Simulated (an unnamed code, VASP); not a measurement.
One calculation of GeSe, two programs

```
Se Ge
1.0
    10.79000    0.00000    0.00000
     0.00000    3.82000    0.00000
     0.00000    0.00000    4.38000
Se Ge
4 4
Direct
  0.14800 0.25000 0.50300
  0.64800 0.25000 0.99700
  0.35200 0.75000 0.00300
  0.85200 0.75000 0.49700
  0.87900 0.25000 0.10600
  0.37900 0.25000 0.39400
  0.62100 0.75000 0.60600
  0.12100 0.75000 0.89400
```

Alike in both runs: task relaxation of cell and atoms; functional PBE; k mesh 3 × 7 × 6; occupations fermi-dirac, width 0.05 eV; no spin polarisation.

|  | VASP | unnamed code |
| --- | --- | --- |
| version | VASP 6.6.1 | unnamed code |
| potentials or method | VASP PAW PBE potentials, release 64 (Se, Ge) | unnamed-code PAW |
| plane-wave cutoff (eV) | 580 | 420 |
| valence electrons in the cell | 40 | 120 |

```tsv
	VASP	unnamed code	unnamed code less VASP
relaxed volume (Å³/atom)	24.60	24.56	-0.038
relaxed cell length with the largest relative difference (Å)	4.535	4.524	-0.0111
energy change over the relaxation (meV/atom)	-17	-16	+1.3
```

The two sets of potentials don't hold the same shells in valence.

Caveats: the plane-wave basis is chosen anew once the cell has moved, so the energies of steps on either side of that aren't comparable (unnamed code). PBE usually gives volumes a little too large and moduli too small. Zero-point motion and thermal expansion aren't in these numbers.

Run times:

|  | VASP | unnamed code |
| --- | --- | --- |
| wall time | not given | 38 s |
| run on | 1 core | 4 threads |
| processor | Intel Xeon Platinum 8488C (Sapphire Rapids) | Intel Xeon Platinum 8375C (Ice Lake) |
| launch command | `mpirun -np 1 vasp_std > vasp.out` | `dft run input.yaml --threads 4 --pin off --max-ram 11264MiB --backend cpu --events-out ev --progress --plain --runs-dir out` |

Each time is that of a single run on a shared host, so it is rough. The unnamed code's time covers its whole relaxation, of 7 steps. The unnamed code was a development build.
